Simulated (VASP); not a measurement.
Set up this calculation in VASP 6.6.1, as the native input.

```
Task                   : relaxation of cell and atoms
Functional             : RPBE
Dispersion             : D4
Potentials or basis    : VASP PAW PBE potentials, release 64 (As, Ga_d)
Cutoff                 : 600 eV
k mesh                 : 8 × 8 × 4
Occupations            : fermi-dirac, width 0.05 eV
Spin                   : no spin polarisation
Further INCAR settings : ALGO = Normal; EDIFF = 1e-07; IBRION = 2; EDIFFG = -0.01; NSW = 40; ISIF = 3
```

The structure of GaAs lies in POSCAR:

```
GaAs
1.0
    3.9935904432      0.0000000000      0.0000000000
   -1.9967952216      3.4585507761      0.0000000000
    0.0000000000      0.0000000000      6.5861091900
As Ga
2 2
Direct
    0.6666666667      0.3333333333      0.8740159000
    0.3333333333      0.6666666667      0.3740159000
    0.6666666667      0.3333333333      0.4999841000
    0.3333333333      0.6666666667      0.9999841000
```

Measurements of this composition are mostly on another form, of space group No. 216.

One way to write it, as run:

INCAR

```
ALGO = Normal ; EDIFF = 1E-7
EDIFFG = -0.01 ; ENCUT = 600
GGA = RP ; IBRION = 2
ISIF = 3 ; ISMEAR = -1
IVDW = 13 ; LASPH = True
LCHARG = False ; LREAL = False
LWAVE = False ; NELM = 60
NSW = 40 ; PREC = Accurate
SIGMA = 0.05
```

KPOINTS

```
k-points
0
Gamma
  8 8 4
```

Potentials or basis: VASP PAW PBE potentials, release 64 (As, Ga_d).

Run with:

```console
$ cat potpaw_PBE.64/As/POTCAR potpaw_PBE.64/Ga_d/POTCAR > POTCAR
$ mpirun -np 1 vasp_std > vasp.out
```

Results of the run:

The relaxed volume is 22.31 Å³/atom, the relaxed cell is a = 3.968 Å, b = 3.968 Å, c = 6.544 Å, α = 90.00°, β = 90.00°, γ = 120.00° and the space group after relaxing (to 0.05 Å) is P6_3mc (No. 186). The energy gained by relaxing is 1.9 meV/atom and the ionic steps are 5. The pressure after relaxing is 0.0 GPa, the largest force after relaxing is 0.007 eV/Å and the band gap on the k mesh is 0.74 eV, direct. The dispersion energy per atom is -0.787 eV.

Caveat: the PAW data sets were made with another functional, which shifts forces and pressure a little.

Run time: 3.5 min on 1 thread of Intel(R) Xeon(R) Platinum 8488C (Sapphire Rapids), on a shared host, peak memory 0.27 GiB.
